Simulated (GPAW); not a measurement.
The system is NbTe2.

```
Te Nb
1.0
     3.72046    0.00000    0.00000
    -1.86023    3.22202    0.00000
     0.00000    0.00000    7.14827
Te Nb
2 1
Direct
  0.33333 0.66667 0.25437
  0.66667 0.33333 0.74563
  0.00000 0.00000 0.00000
```

Measurements of this composition are mostly on another form, of space group No. 12.

```yaml
Program: GPAW 26.7.0
Task: relaxation of cell and atoms
Functional: PBEsol
Potentials_or_basis: PAW data sets generated in the run's folder for this functional
Cutoff: 600 eV
Basis: pw
k_mesh: 6 × 6 × 3
Occupations: fermi-dirac, width 0.05 eV
Spin: no spin polarisation
```

At the start: pressure -4.0 GPa; volume 28.56 Å³/atom.

Question: How do energy, volume and symmetry change on relaxing?

Answer: Over 12 steps the energy falls by 38.0 meV/atom and the volume is 25.25 Å³/atom (-11.6 %); space group P-3m1 (No. 164, to 0.05 Å).

The path:
| step | energy change (eV) | largest force (eV/Å) | pressure (GPa) | volume (Å³) |
| --- | --- | --- | --- | --- |
| 1 | 0.0000 | 0.1899 | -3.99 | 85.69 |
| 2 | -0.0210 | 0.0554 | -3.19 | 84.82 |
| 3 | -0.0586 | 0.4280 | -0.01 | 81.53 |
| 4 | -0.0646 | 0.4051 | 0.06 | 81.19 |
| 5 | -0.0930 | 0.0386 | -0.07 | 78.68 |
| 6 | -0.0934 | 0.0548 | -0.16 | 78.90 |
| 7 | -0.0944 | 0.0672 | -0.26 | 79.02 |
| 8 | -0.0982 | 0.0909 | -0.46 | 78.95 |
| 9 | -0.1046 | 0.1022 | -0.58 | 78.15 |
| 10 | -0.1103 | 0.0705 | -0.39 | 76.64 |
| 11 | -0.1129 | 0.0278 | -0.14 | 75.96 |
| 12 | -0.1139 | 0.0010 | 0.00 | 75.75 |

Final structure:
```
CELL_PARAMETERS angstrom
3.60740 0.00000 0.00000
-1.80370 3.12410 0.00000
0.00000 0.00000 6.72140
ATOMIC_POSITIONS crystal
Te 0.33333 0.66667 0.27328
Te 0.66667 0.33333 0.72672
Nb 0.00000 0.00000 0.00000
```

Caveat: the real-space grid changes only in steps as the cell moves; this functional lacks dispersion, which binds the layers, so the pressure and a relaxed spacing across them are unreliable.

The PBEsol cell relaxation behind this (3 atoms in its input) took 3 min of wall time on one thread of AMD EPYC 7R13 (Zen 3). The host was shared with other jobs, which can slow a run.
